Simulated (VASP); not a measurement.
# PtS (P4_2/mmc) in VASP: single point with HSE06

Aim: the single point of PtS with HSE06.

Everything below comes from runs of VASP 6.6.1. Logs are shortened: lines on timing, memory, paths and dates and some standing lists are left out, and cuts for length are marked.

## (1) Starting point

The structure is tetragonal, space group P4_2/mmc (No. 131). Conventional cell: a = 3.474 Å, b = 3.474 Å, c = 6.068 Å, α = 90.00°, β = 90.00°, γ = 90.00°. Around Pt (site symmetry mmm) lie 4 S at 2.31 Å. Around S (site symmetry -4m2) lie 4 Pt at 2.31 Å.

The cell comes from a database or a generator and needn't be the stable form of this composition.

## (2) Single point, HSE06

POSCAR

```
PtS
1.0
    3.4740500000      0.0000000000      0.0000000000
    0.0000000000      3.4740500000      0.0000000000
    0.0000000000      0.0000000000      6.0683000000
Pt S
2 2
Direct
    0.5000000000      1.0000000000      0.5000000000
    1.0000000000      0.5000000000      0.0000000000
    1.0000000000      0.0000000000      0.7500000000
    0.0000000000      0.0000000000      0.2500000000
```

INCAR.step1

```
  PREC = Accurate
  ENCUT = 520
  EDIFF = 1E-5
  ISMEAR = 0
  SIGMA = 0.02
  LREAL = F
  LASPH = T
  NELM = 60
  ALGO = Normal
  ISIF = 2
  LWAVE = T
  LCHARG = F
  GGA = PE
```

INCAR.step2

```
  PREC = Accurate
  ENCUT = 520
  EDIFF = 1E-6
  ISMEAR = 0
  SIGMA = 0.02
  LREAL = F
  LASPH = T
  NELM = 60
  ALGO = Normal
  ISIF = 2
  LWAVE = F
  LCHARG = F
  GGA = PE
  LHFCALC = T
  HFSCREEN = 0.2
  PRECFOCK = Fast
  ISTART = 1
```

KPOINTS

```
regular mesh
0
Gamma
  6 6 4
```

Potentials or basis: VASP PAW PBE potentials, release 64 (Pt, S).

The run is started by

```console
cat potpaw_PBE.64/Pt/POTCAR potpaw_PBE.64/S/POTCAR > POTCAR
cp INCAR.step1 INCAR
mpirun -np 1 vasp_std > vasp.out
cp INCAR.step2 INCAR
mpirun -np 1 vasp_std > vasp.out
```

OUTCAR:

```text
PREC = Accurate
   ENCUT = 520
   EDIFF = 1E-6
   ISMEAR = 0
   LREAL = F
   LASPH = T
   NELM = 60
   ISIF = 2
   GGA = PE
   LHFCALC = T
   HFSCREEN = 0.2
   PRECFOCK = Fast
   ISTART = 1

 ion  position               nearest neighbor table
   1  0.500  0.000  0.500-   3 2.31   4 2.31   3 2.31   4 2.31
   2  0.000  0.500  0.000-   3 2.31   4 2.31   3 2.31   4 2.31
   3  0.000  0.000  0.750-   1 2.31   2 2.31   2 2.31   1 2.31
   4  0.000  0.000  0.250-   1 2.31   2 2.31   2 2.31   1 2.31

  LATTYP: Found a simple tetragonal cell.
 ALAT       =     3.4740500000
 C/A-ratio  =     1.7467509103

  Lattice vectors:

 A1 = (   3.4740500000,   0.0000000000,   0.0000000000)
 A2 = (   0.0000000000,   3.4740500000,   0.0000000000)
 A3 = (   0.0000000000,   0.0000000000,   6.0683000000)

Analysis of symmetry for initial positions (statically):
=====================================================================
 Subroutine PRICEL returns:
 Original cell was already a primitive cell.

 Routine SETGRP: Setting up the symmetry group for a
 simple tetragonal supercell.

 Subroutine GETGRP returns: Found 16 space group operations
 (whereof  8 operations were pure point group operations)
 out of a pool of 16 trial point group operations.

The static configuration has the point symmetry D_2h.
 The point group associated with its full space group is D_4h.

Analysis of symmetry for dynamics (positions and initial velocities):
=====================================================================
 Subroutine PRICEL returns:
 Original cell was already a primitive cell.

 Routine SETGRP: Setting up the symmetry group for a
 simple tetragonal supercell.

 Subroutine GETGRP returns: Found 16 space group operations
 (whereof  8 operations were pure point group operations)
 out of a pool of 16 trial point group operations.

The dynamic configuration has the point symmetry D_2h.
 The point group associated with its full space group is D_4h.

 Subroutine INISYM returns: Found 16 space group operations
 (whereof  8 operations are pure point group operations),
 and found     1 'primitive' translations

----------------------------------------------------------------------------------------

                                     Primitive cell

  volume of cell :      73.2385

  direct lattice vectors                    reciprocal lattice vectors
     3.474050000  0.000000000  0.000000000     0.287848477  0.000000000  0.000000000
     0.000000000  3.474050000  0.000000000     0.000000000  0.287848477  0.000000000
     0.000000000  0.000000000  6.068300000     0.000000000  0.000000000  0.164790798

  length of vectors
     3.474050000  3.474050000  6.068300000     0.287848477  0.287848477  0.164790798

  position of ions in fractional coordinates (direct lattice)
     0.500000000  0.000000000  0.500000000
     0.000000000  0.500000000  0.000000000
     0.000000000  0.000000000  0.750000000
     0.000000000  0.000000000  0.250000000

  ion indices of the primitive-cell ions
   primitive index   ion index
                 1           1
                 2           2
                 3           3
                 4           4

----------------------------------------------------------------------------------------

 KPOINTS: regular mesh

Automatic generation of k-mesh.
 Grid dimensions read from file:
 generate k-points for:    6    6    4

 Generating k-lattice:

  Cartesian coordinates                     Fractional coordinates (reciprocal lattice)
     0.047974746  0.000000000  0.000000000     0.166666667  0.000000000  0.000000000
     0.000000000  0.047974746  0.000000000     0.000000000  0.166666667  0.000000000
     0.000000000  0.000000000  0.041197700     0.000000000  0.000000000  0.250000000

  Length of vectors
     0.047974746  0.047974746  0.041197700

  Shift w.r.t. Gamma in fractional coordinates (k-lattice)
     0.000000000  0.000000000  0.000000000

 Subroutine IBZKPT returns following result:
 ===========================================

 Found     30 irreducible k-points:

 Following reciprocal coordinates:
            Coordinates               Weight
  0.000000  0.000000  0.000000      1.000000
  0.166667  0.000000  0.000000      4.000000
  0.333333  0.000000  0.000000      4.000000
  0.500000  0.000000  0.000000      2.000000
  0.166667  0.166667  0.000000      4.000000
  0.333333  0.166667  0.000000      8.000000
[... 16 lines left out ...]
  0.333333  0.000000  0.500000      4.000000
  0.500000  0.000000  0.500000      2.000000
 [... further k-points ...]
   k-points           NKPTS =     30   k-points in BZ     NKDIM =    144   number of bands    NBANDS=     20
   number of dos      NEDOS =    301   number of ions     NIONS =      4
   total plane-waves  NPLWV =  37632
   dimension x,y,z NGX =    28 NGY =   28 NGZ =   48
   dimension x,y,z NGXF=    56 NGYF=   56 NGZF=   96
   ions per type =               2   2
   NGX,Y,Z   is equivalent  to a cutoff of  13.40, 13.40, 13.15 a.u.
   NGXF,Y,Z  is equivalent  to a cutoff of  26.80, 26.80, 26.30 a.u.
 SYSTEM =  unknown system
   PREC   = accura    normal or accurate (medium, high low for compatibility)
   ISTART =      1    job   : 0-new  1-cont  2-samecut
   ICHARG =      0    charge: 1-file 2-atom 10-const
   ISPIN  =      1    spin polarized calculation?
   LNONCOLLINEAR =      F non collinear calculations
   LSORBIT =      F    spin-orbit coupling
   LASPH  =      T    aspherical Exc in radial PAW
   ENCUT  =  520.0 eV  38.22 Ry    6.18 a.u.   6.46  6.46 11.28*2*pi/ulx,y,z
   NELM   =     60;   NELMIN=  2; NELMDL=  0     # of ELM steps
   EDIFF  = 0.1E-05   stopping-criterion for ELM
   LREAL  =      F    real-space projection
   EDIFFG = 0.1E-04   stopping-criterion for IOM
   NSW    =      0    number of steps for IOM
   IBRION =     -1    ionic relax: 0-MD 1-quasi-New 2-CG
   NFREE  =      0    steps in history (QN), initial steepest desc. (CG)
   ISIF   =      2    stress and relaxation
   ISYM   =      3    0-nonsym 1-usesym 2-fastsym
   POTIM  = 0.5000    time-step for ionic-motion
   TEBEG  =    0.0;   TEEND  =   0.0 temperature during run
   PSTRESS=    0.0 pullay stress
   NELECT =      32.0000    total number of electrons
   NUPDOWN=      -1.0000    fix difference up-down
   EMIN   =  10.00;   EMAX   =-10.00  energy-range for DOS
   EFERMI =   0.00;   METHOD = LEGACY
   ISMEAR =     0;   SIGMA  =   0.02  broadening in eV -4-tet -1-fermi 0-gaus
   EFERMI_NEDOS =   21; number of points for ismear=-14 and -15
   IALGO  =     38    algorithm
   IMIX   =      1    mixing-type and parameters
     AMIX     =   0.40;   BMIX     =  1.00
     AMIX_MAG =   1.60;   BMIX_MAG =  1.00
  volume/ion in A,a.u.               =      18.31       123.56
  Fermi-wavevector in a.u.,A,eV,Ry     =   1.242258  2.347527 20.996574  1.543205
  Thomas-Fermi vector in A             =   2.376620
   LORBIT       =      0    0 simple, 1 ext, 2 COOP (PROOUT), +10 PAW based schemes
   GGA     = PE    functional components
   LHFCALC =     T    Hartree Fock is set to
   PRECFOCK=fast      Normal, Fast or Accurate (Low or Medium for compatibility)
   ENCUT4O =  -1.0   cutoff for four orbital integrals eV
   NKREDX  =     1    reduce k-point grid by
   NKREDY  =     1    reduce k-point grid by
   NKREDZ  =     1    reduce k-point grid by
   AEXX    =    0.2500 exact exchange contribution
   HFSCREEN=    0.2000 screening length (either q_TF or 0.3 A-1)
   HFSCREENC=   0.2000 screening length for correlation (either q_TF or 0.3 A-1)
   ENCUTFOCK=  -1.0 apply spherical cutoff to Coloumb kernel
   IVDW    =     0    specifies the selected vdW correction
   LEPSILON=     F    determine dielectric tensor
   LRPA    =     F    only Hartree local field effects (RPA)
 non-spin polarized calculation
 Gauss-broadening in eV      SIGMA  =   0.02
  energy-cutoff  :      520.00
  volume of cell :       73.24
 maximum number of plane-waves:      1991
 NGX is ok and might be reduce to    28
  NGX = 14; NGY = 14; NGZ = 24

 number of electron      32.0000006 magnetization

 Free energy of the ion-electron system (eV)
  ---------------------------------------------------
  ext. energy  EPLUGINS =         0.00000000
  ---------------------------------------------------
  free energy    TOTEN  =       -26.86987454 eV

  energy without entropy =      -26.86987454  energy(sigma->0) =      -26.86987454

 E-fermi :   6.2677     XC(G=0):  -8.9856

 val. band max:        6.1182383699   @ k =   0.5000   0.5000   0.0000
 cond. band min:       7.9201377819   @ k =   0.5000   0.5000   0.0000
 fundamental gap:      1.8018994119
 Fermi energy:         6.2677323953

 k-point     1 :       0.0000    0.0000    0.0000
  band No.  band energies     occupation
      1     -10.6514      2.00000
      2      -8.2168      2.00000
      3      -3.4138      2.00000
      4      -0.4967      2.00000
      5      -0.4967      2.00000
      6       1.2989      2.00000
[... 12 lines left out ...]
     19      11.2991      0.00000
     20      12.6324      0.00000

 k-point     2 :       0.1667    0.0000    0.0000
  band No.  band energies     occupation
      1     -10.4345      2.00000
      2      -8.2843      2.00000
      3      -3.1161      2.00000
      4      -0.4219      2.00000
      5      -0.3982      2.00000
      6       0.9311      2.00000
[... 12 lines left out ...]
     19      11.8468      0.00000
     20      12.6417      0.00000

 k-point     3 :       0.3333    0.0000    0.0000
  band No.  band energies     occupation
      1      -9.9488      2.00000
      2      -8.4191      2.00000
      3      -2.4092      2.00000
      4      -0.6044      2.00000
      5      -0.2641      2.00000
      6      -0.0048      2.00000
[... 12 lines left out ...]
     19      10.3015      0.00000
     20      12.5246      0.00000

 k-point     4 :       0.5000    0.0000    0.0000
  band No.  band energies     occupation
      1      -9.6713      2.00000
      2      -8.4863      2.00000
      3      -1.8168      2.00000
      4      -1.5243      2.00000
      5      -0.1803      2.00000
      6       0.4311      2.00000
[... 429 lines left out ...]
 k-point    23 :       0.3333    0.0000    0.5000
  band No.  band energies     occupation
      1      -9.6916      2.00000
      2      -8.8363      2.00000
      3      -1.7971      2.00000
      4      -0.7343      2.00000
      5      -0.4572      2.00000
      6       0.7085      2.00000
[... 12 lines left out ...]
     19      13.3998      0.00000
     20      13.4954      0.00000

 k-point    24 :       0.5000    0.0000    0.5000
  band No.  band energies     occupation
      1      -9.6875      2.00000
      2      -8.4635      2.00000
      3      -1.8456      2.00000
      4      -1.5319      2.00000
      5      -0.4829      2.00000
      6       0.7636      2.00000
[... 12 lines left out ...]
     19      11.0503      0.00000
     20      13.3171      0.00000

 [... further k-points ...]

------------------------ aborting loop because EDIFF is reached ----------------------------------------

  FORCE on cell =-STRESS in cart. coord.  units (eV):
  Direction    XX          YY          ZZ          XY          YZ          ZX
  --------------------------------------------------------------------------------------
  -------------------------------------------------------------------------------------
  Total        1.0481689      1.0481689      0.7176348     -0.0000000      0.0000000      0.0000000
  in kB       22.9299272     22.9299272     15.6991062     -0.0000000      0.0000000      0.0000000
  external PRESSURE =      20.5196536 kB  Pullay stress =       0.0000000 kB

 VOLUME and BASIS-vectors are now :
 -----------------------------------------------------------------------------
  energy-cutoff  :      520.00
  volume of cell :       73.24
      direct lattice vectors                 reciprocal lattice vectors
     3.474050000  0.000000000  0.000000000     0.287848477  0.000000000  0.000000000
     0.000000000  3.474050000  0.000000000     0.000000000  0.287848477  0.000000000
     0.000000000  0.000000000  6.068300000     0.000000000  0.000000000  0.164790798

 POSITION                                       TOTAL-FORCE (eV/Angst)
 -----------------------------------------------------------------------------------
      1.73703      0.00000      3.03415         0.000000      0.000000     -0.000000
      0.00000      1.73703      0.00000         0.000000      0.000000     -0.000000
      0.00000      0.00000      4.55122         0.000000      0.000000      0.000000
      0.00000      0.00000      1.51707         0.000000      0.000000     -0.000000
 -----------------------------------------------------------------------------------
    total drift:                               -0.000012      0.000004      0.000000

  FREE ENERGIE OF THE ION-ELECTRON SYSTEM (eV)
  ---------------------------------------------------
  free  energy   TOTEN  =       -26.8698745363 eV

  energy  without entropy=      -26.8698745363  energy(sigma->0) =      -26.86987454
```

Run time: 54 min. Hardware: 1 thread of Intel Xeon Platinum 8375C at 2.90GHz (Ice Lake), shared host; peak memory 0.34 GiB.

Results:

| Property | Result |
| --- | --- |
| Free energy | -26.8699 eV |
| Pressure | 2.1 GPa |
| Band gap on the k mesh | 1.80 eV, direct |

Caveat: the PAW data sets were made with another functional, which shifts forces and pressure a little; spin-orbit coupling is left out, which moves the levels of the heavy elements. A k mesh can miss the band edges.
